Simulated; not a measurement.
# FeSi2 (Linzhiite) (P4/mmm): further runs

The runs below take FeSi2 (Linzhiite) through single point, with PBE.

All numbers are computed with an electronic-structure code; they aren't measurements. Logs are shortened: lines on timing, memory, paths and dates and some standing lists are left out, and cuts for length are marked.

## Step 1: The structure

The structure is tetragonal, space group P4/mmm (No. 123). Conventional cell: a = 2.684 Å, b = 2.684 Å, c = 5.128 Å, α = 90.00°, β = 90.00°, γ = 90.00°. Around Fe (site symmetry 4/mmm) lie 8 Si at 2.35 Å and 4 Fe at 2.68 Å. Around Si (site symmetry 4mm) lie 4 Fe at 2.35 Å and 5 Si at 2.36 to 2.68 Å.

## Step 2: Single point, PBE, collinear spin, program default start

File input.yaml:

```yaml
crystal:
  lattice:
    - [2.684, 0.0, 0.0]
    - [0.0, 2.684, 0.0]
    - [0.0, 0.0, 5.128]
  atoms:
    - { symbol: Fe, position: [0.0, 0.0, 0.0] }
    - { symbol: Si, position: [0.5, 0.5, 0.73] }
    - { symbol: Si, position: [0.5, 0.5, 0.27] }
hamiltonian:
  xc: pbe
  pseudopotentials: { kind: paw }
magnetization:
  spin_polarized: true
  initial_magnetization: 0.0
  spin_locking: { lock_magnetization: hard }
kpoints:
  mp_grid: { grid: [8, 8, 5] }
scf:
  occupations: { method: fermi_dirac, width: 0.05 }
  lower_state_search: "off"
output:
  forces: true
  stress: true
  eigenvalues: true
```

Potentials or basis: built-in PAW.

On the command line:

```sh
$ dft run input.yaml --threads 2 --pin off --max-ram 5632MiB --backend cpu --events-out ev --progress --plain --runs-dir out
```

Output:

```text
Warning: output.stress: scf.convergence.dr2_threshold = 1e-7 eV (the SCF's general default) is looser than the 3e-10 eV advised for a printed stress (1e-10 eV for each atom of the cell: 3). What an SCF threshold leaves in a stress goes as its square root, and in the free energy as the threshold itself, and one threshold admits the most on a small cell: of the crystals measured, under no hybrid functional and no lock of the moments, on runs that ended without the residual-converged pass, on stresses that held no estimate of that error, the worst erred by over 100 MPa in a component at 1e-7 eV an atom and by under 5 at 1e-10. Set scf.convergence.dr2_threshold to 3e-10 eV or tighter. The threshold is an SCF's pass mark: one that does not reach it within its budget of iterations ends unconverged, or closes short of it on a stop that the run arms, and scf.convergence.dr2_threshold's page says what that costs each kind of run
Warning: RAYON_NUM_THREADS=2 ignored (pool sized by the plan → 2); use --threads N
Engine: dft, aarch64-unknown-linux-gnu
Pseudopotentials: kind: paw
Pseudopotential: Fe, paw, valence charge 16, recommended cutoff 420 eV (normal), Fe.paw
Pseudopotential: Si, paw, valence charge 4, recommended cutoff 420 eV (normal), Si.paw
Functional definition: PBE
  parameter kappa = 0.804
  parameter beta = 0.06672455060314922
  exchange = pbe_x(kappa = kappa, mu = beta*pi^2/3)
  correlation = pbe_c(beta = beta)
Crystal: 3 atoms, lattice volume = 36.941 Å³
Basis set: ecut = 420 eV, 741 PW (Γ), exchange–correlation on 36×36×72 points (8 copies of the dense FFT grid, shifted against one another)
Bands: 16, of which v1, the nominal top of the filled ones, is band 12 counted from 1 (11 counted from 0)
Symmetry: 16 space group operations
Space group: P4/mmm (ITA 123), of the structure as read, at distance tolerance 3.3e-5 Å
k-points: 45 of 320
Non-local potential: Fe, projectors of the file, l = 0: 3, l = 1: 2, l = 2: 3, l = 3: 1
Non-local potential: Si, projectors of the file, l = 0: 2, l = 1: 2, l = 2: 2
PAW form: soft (Blöchl's): semilocal exchange-correlation on the pseudo side does not see the compensation charge
PAW one-centre angular grid: Fe, 590 points (default); XC on 64 Gauss nodes
PAW one-centre angular grid: Si, 110 points (default); XC on 64 Gauss nodes
Initial density: superposition of atomic densities (chi_scale 0.1, normalization cell, long waves kept (reshape's long-wave potential 0.00 eV rms))
Initial wavefunctions: pseudopotential atomic-orbital guess
Functional: x = pbe(κ = 0.804, μ = 0.2195149727645171), c = pbe(β = 0.06672455060314922)
SCF iter   1: F=—  HF=-5754.966406 eV  |F-HF|=—  |Δ(HF+E_count)|=         —  Δρ=6.33e-2 (↑6.33e-2 ↓6.33e-2)  dr2=1.26e1  dr2_m=0.00e0  M=0.000 μB ∫|m|=0.000 μB  β_m=0.30  ethr=3.10e-3  ⟨swp⟩=6.0  Hψ=3815  notcnv=0
preconditioner: auto → none  [metal: Δε(μ)=0.021 eV  Ē_g=8.046 eV  σ=0.050 eV  W_gap=0.10  n_scr=8 (ndim 8)  ℏωp=24.4 eV  f_vac=0.000  D(μ)=2.01/eV (n_scr^D=16)  sad-step TF]
SCF iter   2: F=—  HF=-5754.021765 eV  |F-HF|=—  |Δ(HF+E_count)|=   9.45e-1  Δρ=4.98e-2 (↑4.98e-2 ↓4.98e-2)  dr2=2.48e0  dr2_m=0.00e0  M=0.000 μB ∫|m|=0.000 μB  β_m=0.24  ethr=3.10e-3  ⟨swp⟩=3.0  Hψ=1858  notcnv=0
SCF iter   3: F=—  HF=-5753.415644 eV  |F-HF|=—  |Δ(HF+E_count)|=   6.06e-1  Δρ=2.98e-2 (↑2.98e-2 ↓2.98e-2)  dr2=6.91e-1  dr2_m=0.00e0  M=0.000 μB ∫|m|=0.000 μB  β_m=0.35  ethr=3.10e-3  ⟨swp⟩=2.5  Hψ=1518  notcnv=0
SCF iter   4: F=—  HF=-5753.257459 eV  |F-HF|=—  |Δ(HF+E_count)|=   1.58e-1  Δρ=8.07e-3 (↑8.07e-3 ↓8.07e-3)  dr2=5.15e-2  dr2_m=0.00e0  M=0.000 μB ∫|m|=0.000 μB  β_m=0.53  ethr=2.88e-3  ⟨swp⟩=2.2  Hψ=1241  notcnv=0
SCF iter   5: F=—  HF=-5753.238886 eV  |F-HF|=—  |Δ(HF+E_count)|=   1.86e-2  Δρ=6.01e-4 (↑6.01e-4 ↓6.01e-4)  dr2=2.29e-4  dr2_m=0.00e0  M=0.000 μB ∫|m|=0.000 μB  β_m=0.61  ethr=2.15e-4  ⟨swp⟩=2.3  Hψ=1344  notcnv=0
SCF iter   6: F=—  HF=-5753.238782 eV  |F-HF|=—  |Δ(HF+E_count)|=   1.04e-4  Δρ=1.48e-4 (↑1.48e-4 ↓1.48e-4)  dr2=2.18e-5  dr2_m=0.00e0  M=0.000 μB ∫|m|=0.000 μB  β_m=0.68  ethr=9.52e-7  ⟨swp⟩=2.0  Hψ=1234  notcnv=0
SCF iter   7: F=—  HF=-5753.238788 eV  |F-HF|=—  |Δ(HF+E_count)|=   6.02e-6  Δρ=1.29e-4 (↑1.29e-4 ↓1.29e-4)  dr2=2.30e-5  dr2_m=0.00e0  M=0.000 μB ∫|m|=0.000 μB  β_m=0.82  ethr=9.10e-8  ⟨swp⟩=2.2  Hψ=977  notcnv=0
SCF iter   8: F=—  HF=-5753.238786 eV  |F-HF|=—  |Δ(HF+E_count)|=   1.35e-6  Δρ=5.14e-5 (↑5.14e-5 ↓5.14e-5)  dr2=3.47e-6  dr2_m=0.00e0  M=0.000 μB ∫|m|=0.000 μB  β_m=0.80  ethr=9.10e-8  ⟨swp⟩=1.0  Hψ=720  notcnv=0
SCF iter   9: F=-5753.238786 eV  HF=-5753.238786 eV  |F-HF|=6.17e-8  |Δ(HF+E_count)|=   2.59e-7  Δρ=8.48e-6 (↑8.48e-6 ↓8.48e-6)  dr2=7.68e-8  dr2_m=0.00e0  M=0.000 μB ∫|m|=0.000 μB  ethr=4.17e-10  ⟨swp⟩=3.7  Hψ=2716  notcnv=0
SCF 1 converged in 9 iterations: F = -5753.238786 eV  dr2 = 7.68e-8
SCF converged after 9 iterations
Stability checked in part: among states of this total moment the steps that led to this state did not find it unstable. No probe was made; neither looks for a lower state of another moment (fixed_total_moment; see scf.lower_state_search)
Magnetization: 0.0000 μB (12.0000 up, 12.0000 down)
Absolute magnetization: 0.0000 μB (∫|ρ↑−ρ↓|)
Spin contamination: 0.0000 ħ² per cell (⟨S²⟩ above its minimum at these occupations)
Per-site moments (μB) at R_I (Å): [(0.0, 0.9690620106118083), (0.0, 0.9690620106118083), (0.0, 0.9690620106118083)]
Free energy (F): -5753.238786 eV
Harris-Foulkes:  -5753.238786 eV  (|F-HF|=6.17e-8)
Internal energy: -5753.228218 eV  (E = F + TS)
E sigma→0 (E₀):  -5753.233502 eV
Entropy (-TS):   -0.010568 eV (-3.523 meV/atom)
Fermi energy:    14.387055 (↑ 14.387055, ↓ 14.387055) eV
--- Per-component energies (eV) ---
  E_band       = -223.458030
  E_kinetic    = 447.995038
  E_local      = -3523.651235  (includes V_loc(G=0)·N_el)
  E_nonlocal   = 262.504046
  E_hartree    = 1571.964439
  E_xc         = -234.146759
  E_vxc        = -253.367147  (∫ρ·V_xc dr)
  E_paw        = -2389.790350  (= ΣΔE_a)
  E_vpaw       = -300.848353  (= ΣTr[D̂ρ^β])
  E_aug_tail   = 0.000809  (compensation charges beyond the density's cutoff)
  E_ewald      = -1888.104205
  E_smearing   = -0.010568  (= −TS)
  E_closure    = -0.000000  (closes the sum)
  Σ components = -5753.238786   (vs F -5753.238786, Δ=0.00e0)
--- Forces (eV/Å), atoms counted from 1 ---
  atom   1  Fe     0.00000000     0.00000000     0.00000000
  atom   2  Si    -0.00000000     0.00000000    -0.43933324
  atom   3  Si    -0.00000000     0.00000000     0.43933324
  max |Σ_I F_I| component: 3.47e-18 eV/Å
--- Stress (GPa, compression-positive) ---
        4.471479       0.000000       0.000000
        0.000000       4.471479       0.000000
        0.000000       0.000000       2.054883
  P = ⅓ Tr σ = 3.6659 GPa (36.659 kbar)
--- Band table (eV; the first three rows and the last of 90) ---
  k-point 0 ↑: bands = ["-72.7249", "-38.8437", "-38.8437", "-38.7182", "0.3750", "5.1313", "6.3795", "10.7848", "12.7150", "12.8407", "12.8407", "13.7008", "18.9120", "18.9120", "20.7965", "21.5300"]
  k-point 1 ↑: bands = ["-72.7249", "-38.8437", "-38.8437", "-38.7182", "0.5965", "3.8264", "7.9095", "10.7911", "12.6082", "12.8252", "12.8252", "13.7010", "18.9309", "19.1612", "19.1612", "21.1439"]
  k-point 2 ↑: bands = ["-72.7249", "-38.8437", "-38.8437", "-38.7182", "1.2401", "2.3992", "9.7694", "10.8015", "12.1741", "12.8006", "12.8006", "13.7013", "17.1076", "19.8013", "19.8013", "20.7677"]
  k-point 44 ↓: bands = ["-72.7001", "-38.9633", "-38.9633", "-38.6888", "6.8157", "9.0885", "9.0885", "9.9554", "10.9250", "10.9250", "12.5174", "14.5728", "14.9418", "14.9418", "15.6912", "16.9051"]
```

Run time: 0.99 s. Hardware: 2 threads of Arm Neoverse V2, shared host; peak memory 0.31 GiB.

What came out:

```
Free energy     : -5753.2388 eV
Pressure        : 3.7 GPa
Largest force   : 0.439 eV/Å
Net moment      : 0.00 μB per cell
Absolute moment : 0.00 μB per cell
```

Forces in eV/Å, atoms in the order of the input:
```
Fe   0.000  0.000  0.000
Si   0.000  0.000 -0.439
Si   0.000  0.000  0.439
```

Caveat: the total moment is fixed, so each spin has its own Fermi level; the thresholds are loose for stress.

## Step 3: Single point, PBE, collinear spin, ferromagnetic start

input.yaml, as its differences from that of step 2:

```diff
@@ -6,3 +6,3 @@
   atoms:
-    - { symbol: Fe, position: [0.0, 0.0, 0.0] }
+    - { symbol: Fe, position: [0.0, 0.0, 0.0], spin: 0.8 }
     - { symbol: Si, position: [0.5, 0.5, 0.73] }
@@ -14,3 +14,3 @@
   spin_polarized: true
-  initial_magnetization: 0.0
+  initial_magnetization: 0.8
   spin_locking: { lock_magnetization: hard }
```

Potentials or basis: built-in PAW.

On the command line:

```sh
$ dft run input.yaml --threads 2 --pin off --max-ram 5632MiB --backend cpu --events-out ev --progress --plain --runs-dir out
```

Wall time 2.4 s (2 threads of Arm Neoverse V2, shared host); peak memory 0.32 GiB.

Results (log left out):

| Item | Value |
| --- | --- |
| Free energy | -5753.0531 eV |
| Pressure | 6.2 GPa |
| Largest force | 0.337 eV/Å |
| Net moment | 0.80 μB per cell |
| Absolute moment | 0.89 μB per cell |
| Site moments | Fe +0.73; Si +0.00 μB |

Forces on the atoms (eV/Å):
```
Fe   0.000  0.000  0.000
Si   0.000  0.000 -0.337
Si   0.000  0.000  0.337
```

Stress tensor (GPa, compression positive):
```
8.26 0.00 0.00
0.00 8.26 0.00
0.00 0.00 2.16
```

Caveat: the total moment is fixed, so each spin has its own Fermi level; the thresholds are loose for stress.

## Step 4: Single point, PBE, collinear spin, ferromagnetic start

input.yaml, as its differences from that of step 3:

```diff
@@ -6,3 +6,3 @@
   atoms:
-    - { symbol: Fe, position: [0.0, 0.0, 0.0], spin: 0.8 }
+    - { symbol: Fe, position: [0.0, 0.0, 0.0], spin: 1.5 }
     - { symbol: Si, position: [0.5, 0.5, 0.73] }
@@ -14,3 +14,3 @@
   spin_polarized: true
-  initial_magnetization: 0.8
+  initial_magnetization: 1.5
   spin_locking: { lock_magnetization: hard }
@@ -25 +25,5 @@
   eigenvalues: true
+  write_density: true
+  write_potential: true
+  elf: true
+  volumetric_format: npy
```

On the command line:

```sh
$ dft run input.yaml --threads 2 --pin off --max-ram 5632MiB --backend cpu --events-out ev --progress --plain --runs-dir out
```

Wall time 3.2 s (2 threads of Arm Neoverse V2, shared host); peak memory 0.33 GiB.

The run converged. Its results:

```
Free energy     : -5752.7566 eV
Pressure        : 10.6 GPa
Largest force   : 0.590 eV/Å
Net moment      : 1.50 μB per cell
Absolute moment : 1.61 μB per cell
Site moments    : Fe +1.33; Si +0.02 μB
```

Forces in eV/Å, atoms in the order of the input:
```
Fe   0.000  0.000  0.000
Si   0.000  0.000 -0.590
Si   0.000  0.000  0.590
```

Stress tensor (GPa, compression positive):
```
13.02  0.00  0.00
 0.00 13.02  0.00
 0.00  0.00  5.70
```

Caveat: the total moment is fixed, so each spin has its own Fermi level; the thresholds are loose for stress.

## Step 5: Single point, PBE, collinear spin, ferromagnetic start

input.yaml, as its differences from that of step 4:

```diff
@@ -6,3 +6,3 @@
   atoms:
-    - { symbol: Fe, position: [0.0, 0.0, 0.0], spin: 1.5 }
+    - { symbol: Fe, position: [0.0, 0.0, 0.0], spin: 2.2 }
     - { symbol: Si, position: [0.5, 0.5, 0.73] }
@@ -14,3 +14,3 @@
   spin_polarized: true
-  initial_magnetization: 1.5
+  initial_magnetization: 2.2
   spin_locking: { lock_magnetization: hard }
```

On the command line:

```sh
$ dft run input.yaml --threads 2 --pin off --max-ram 5632MiB --backend cpu --events-out ev --progress --plain --runs-dir out
```

It took 2.5 s on 2 threads of Arm Neoverse V2, shared host; peak memory 0.33 GiB.

It converged, with:

- Free energy: -5752.1838 eV
- Pressure: 18.3 GPa
- Largest force: 1.152 eV/Å
- Net moment: 2.20 μB per cell
- Absolute moment: 2.28 μB per cell
- Site moments: Fe +1.81; Si +0.07 μB

Forces on the atoms (eV/Å):
```
Fe   0.000  0.000  0.000
Si   0.000  0.000 -1.152
Si   0.000  0.000  1.152
```

Stress tensor (GPa, compression positive):
```
18.50  0.00  0.00
 0.00 18.50  0.00
 0.00  0.00 17.84
```

Caveat: the total moment is fixed, so each spin has its own Fermi level; forces of over 1 eV/Å show positions far from the minimum, so gaps and moduli don't describe the material at rest; the thresholds are loose for stress.

## Step 6: The runs side by side

```csv
spin,fixed moment (μB),pressure (GPa),moment (μB),largest force (eV/Å)
"collinear, program default start",0.0,3.7,0.00,0.44
"collinear, ferromagnetic start",0.8,6.2,0.80,0.34
"collinear, ferromagnetic start",1.5,10.6,1.50,0.59
"collinear, ferromagnetic start",2.2,18.3,2.20,1.15
```

Alike in all rows: task single point; level PBE; potentials or basis built-in PAW; cell as given; k mesh 8 × 8 × 5; cutoff (eV) 420; smearing fermi-dirac 0.05 eV.

Caveats: the total moment is fixed, so each spin has its own Fermi level; the thresholds are loose for stress; forces of over 1 eV/Å show positions far from the minimum, so gaps and moduli don't describe the material at rest (some runs).

Total energies depend on the potentials used, so only differences within one code and one set of settings carry meaning.
